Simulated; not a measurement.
Task: a Berry-phase polarisation of LiH2N, space group P-42_1m, with the program through its Python package. Give the script and its output. Use (first run): LDA, PAW, the default cutoff (420 eV here), 6×6×6 k-points, fixed occupations.

```
CELL_PARAMETERS angstrom
3.54963 0.00000 0.00000
0.00000 3.54963 0.00000
0.00000 0.00000 4.74772
ATOMIC_POSITIONS crystal
Li 0.50000 0.50000 0.00000
Li 0.00000 0.00000 0.00000
H 0.15568 0.65568 0.64088
H 0.34432 0.15568 0.35912
H 0.84432 0.34432 0.64088
H 0.65568 0.84432 0.35912
N 0.00000 0.50000 0.78052
N 0.50000 0.00000 0.21948
```

`lih2n.py`:
```python
import dft as az
import numpy as np

lattice = az.Lattice.of(
    [3.54963, 0.0, 0.0],
    [0.0, 3.54963, 0.0],
    [0.0, 0.0, 4.747718],
)
sites = [
    ("Li", [0.5, 0.5, 0.0]),
    ("Li", [0.0, 0.0, 0.0]),
    ("H", [0.15568, 0.65568, 0.640877]),
    ("H", [0.34432, 0.15568, 0.359123]),
    ("H", [0.84432, 0.34432, 0.640877]),
    ("H", [0.65568, 0.84432, 0.359123]),
    ("N", [0.0, 0.5, 0.780522]),
    ("N", [0.5, 0.0, 0.219478]),
]
cell = az.Crystal(lattice=lattice)
for symbol, position in sites:
    cell = cell.atom(symbol, position)

def berry(structure):
    return (
        structure.calculation()
        .functional("lda")
        .kpoints(6, 6, 6, center="gamma")
        .occupations("fixed")
        .polarization(string_points=6)
        .run()
        .polarization()
    )


vectors = np.array(cell.lattice.vectors)
shifted = cell.move(4, to=np.array(cell.sites[4].position) + 0.02 * np.linalg.inv(vectors)[2])
before, after = berry(cell), berry(shifted)
for label, p in (("as typed", before), ("shifted", after)):
    print(label, "reduced polarisation:", [round(axis.reduced, 4) for axis in p.axes], "modulo", p.modulus)
change = np.array([b.reduced - a.reduced for a, b in zip(before.axes, after.axes)])
change -= before.modulus * np.round(change / before.modulus)
dipole = change @ vectors
print("dipole change (e A):", np.round(dipole, 4) + 0.0)
print("column of the Born charge of", cell.sites[4].symbol, "for a shift along z:", np.round(dipole / 0.02, 2) + 0.0)
```

```console
$ python lih2n.py
DeckWarning: basis.ecutwfc = 420 eV, auto-derived from the records' recommended cutoffs: set by Li (normal level)
as typed reduced polarisation: [5.0, 7.0, 7.0] modulo 1
shifted reduced polarisation: [6.9997, 6.9997, 7.0007] modulo 1
dipole change (e A): [-0.001  -0.001   0.0034]
column of the Born charge of H for a shift along z: [-0.05 -0.05  0.17]
```
(Warnings from the package without file and line.)

Notes:
- The structure comes from a database of computed cells and needn't be a stable or known phase.
- Polarisation is defined up to a quantum, so only the change along a continuous path has meaning.
- Wall time of the script: 16 s on 1 thread of Arm Neoverse V2, with other jobs on the host, peak memory 0.43 GiB.
